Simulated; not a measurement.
SrFe2As2

Level of theory: DFT, PBE with spin–orbit coupling, two-component spinors; plane waves to 420 eV with PAW datasets, Γ-centred 8×8×8 mesh, 0.05 eV Gaussian smearing. The datasets are the program's generated set soft_2.

```
Sr Fe As
1.0
     0.00000    2.79963    5.82264
     2.79963    0.00000    5.82264
     2.79963    2.79963    0.00000
Sr Fe As
1 2 2
Direct
  0.00000 0.00000 0.00000
  0.75000 0.75000 0.75000
  0.25000 0.25000 0.25000
  0.35288 0.35288 0.64712
  0.64712 0.64712 0.35288
```

The chain of runs began from a cell as deposited in COD, expanded in volume. The relaxation changed the space group from Fmmm to I4/mmm (read at 0.02 Å), so the results may not describe the measured structure. The database's entry of this formula in the relaxed cell's space group, I4/mmm, not the entry of the start, has axes of 3.924 × 3.924 × 12.364 Å and 19.04 Å³/atom (2008), the relaxed one 3.959 × 3.959 × 11.645 Å and 18.26.

Magnetic state: non-magnetic, site spin moments none.

Path: Γ–X–P–N–Γ–M–S | S0–Γ | X–R | G–M, with Γ = (0.000, 0.000, 0.000), X = (0.000, 0.500, 0.500), P = (0.250, 0.750, 0.500), N = (0.000, 0.500, 0.000), M = (0.500, 0.500, 0.000), S = (0.279, 0.721, 0.000), S0 = (-0.279, 0.279, 0.000), R = (-0.058, 0.500, 0.442), G = (0.500, 0.942, 0.442) in reciprocal vectors of the calculation's cell.

Problem. Is it a metal or an insulator, and if it has a gap, where are the band edges on this path?

Solution. A metal: bands cross the Fermi level.

Bands as a text map, energy in eV from the Fermi level (dashes), each leg drawn with the same width:
```
  2.86 |***                 *  ******   * *  *         ****
  2.57 |*                ** ***** *  *   *  **         * * 
  2.29 |               *   *  *    *  ***  **          **  
  2.00 |                ***        ***  *                  
  1.71 | * *          *         ***       *             ***
  1.43 |              **       *         *            *    
  1.14 |  **        ******    *      **** *          * *   
  0.86 |***************   ****  *  ***     **************  
  0.57 |***             ************  ***  ***          ***
  0.29 |   **       **           ** *    **           ** **
  0.00 |*---*------**------********--*------**-------**--**
 -0.29 | ************    ***    * *** ******* ************ 
 -0.57 |************************   ***    **************   
 -0.86 |  **       **** ***  ***   * *******         * **  
 -1.14 |   **       ** **       *** *****             ** **
 -1.43 |    ******** **               **      ********     
 -1.71 |      ********  *            *   *        *****    
 -2.00 |  *****          **         *     *   *******  *   
 -2.29 |**  *  ******      *********       ***       *  ***
 -2.57 |  **         *                                *    
 -2.86 |**            ************************         ****
 -3.14 | ******************        ****** **  ***********  
 -3.43 |***  **    ****************************************
 -3.71 |**  **********   * ********     *  ***********   **
 -4.00 |  **              *        *     **             *  
 -4.29 |  *                         **   **           **   
 -4.57 |                 *            ***              *   
 -4.86 |   *          ****      ****      *           * ***
        Γ    X    P    N    Γ    M    SS     ΓX    RG     M
```

The starting moments died out; a magnetic state reached from other starts isn't excluded.

A run of the calculation behind this (5 atoms in its input, 3 SCF iterations) took 5.6 min (wall time) on 4 threads of Arm Neoverse V2, with a peak memory of 2.4 GiB. Launch command: `dft run input.yaml --threads 4 --pin off --max-ram 7168MiB --backend cpu --events-out ev --progress --plain --runs-dir out`. The host was shared, so the time is rough. The program was a development build.
